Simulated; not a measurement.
**What is wrong with this input? (Al$_{2}$O$_{3}$)**

Intended: Al$_{2}$O$_{3}$, LDA, plane waves and PAW. The input:

```yaml
crystal:
  lattice:
    - [1.500843248, 0.8665122532, 5.76671378]
    - [-1.500843248, 0.8665122532, 5.76671378]
    - [0.0, -1.7330245065, 5.76671378]
  atoms:
    - { symbol: Al, position: [0.80706128, 0.80706128, 0.80706128] }
    - { symbol: Al, position: [0.30673961, 0.30673961, 0.30673961] }
    - { symbol: O, position: [0.97182741, 0.97182741, 0.97182741] }
    - { symbol: O, position: [0.41787587, 0.41787587, 0.41787587] }
    - { symbol: O, position: [0.19349481, 0.19349481, 0.19349481] }
basis:
  ecutwfc: 420
kpoints:
  mp_grid: { grid: [12, 12, 12] }
hamiltonian:
  xc: hse
scf:
  occupations: { method: gaussian, width: 0.02 }
output:
  forces: true
  stress: true
  eigenvalues: true
```

Command:

```bash
dft run input.yaml --threads 1 --pin off --max-ram 2560MiB --backend cpu --events-out ev --progress --plain --runs-dir out
```

Output, shortened:

```text
Error: YAML parse error: error: line 17 column 7: hamiltonian.xc: unknown variant `hse`, expected one of `lda`, `lda-pw`, `pw92`, `pbe`, `pbesol`, `rpbe`, `revpbe`, `blyp`, `pbe0`, `revpbe0`, `b3lyp`, `b3lyp5`, `hse06`, `wpbeh`, `hiss`, `lc_wpbe`, `cam_b3lyp`, `hf`, `r2scan`, `r2scanh`, `r2scan0`, `r2scan50`
  --> <input>:17:7
   |
15 |   mp_grid: { grid: [12, 12, 12] }
16 | hamiltonian:
17 |   xc: hse
   |       ^ hamiltonian.xc: unknown variant `hse`, expected one of `lda`, `lda-pw`, `pw92`, `pbe`, `pbesol`, `rpbe`, `revpbe`, `blyp`, `pbe0`, `revpbe0`, `b3lyp`, `b3lyp5`, `hse06`, `wpbeh`, `hiss`, `lc_wpbe`, `cam_b3lyp`, `hf`, `r2scan`, `r2scanh`, `r2scan0`, `r2scan50`
18 | scf:
19 |   occupations: { method: gaussian, width: 0.02 }
   |
```

Problem. What is the cause?
A. Two atoms' positions swapped
B. No spin polarisation on a magnet
C. An unconverged density accepted at the iteration limit
D. A smearing wider than the gap allows
E. A functional's name that the program doesn't know

Solution. E. The name isn't in the program's list. The cure is a listed name.

Fix:

```diff
 hamiltonian:
-  xc: hse
+  xc: lda
```

Result of the mended run: a pressure of -3.91 GPa, a largest force of 0.019 eV/Å.

Time of the mended run: 23 s on 1 thread of Arm Neoverse V1, on a shared host, peak memory 0.41 GiB.

This form isn't the usual stable structure of the compound.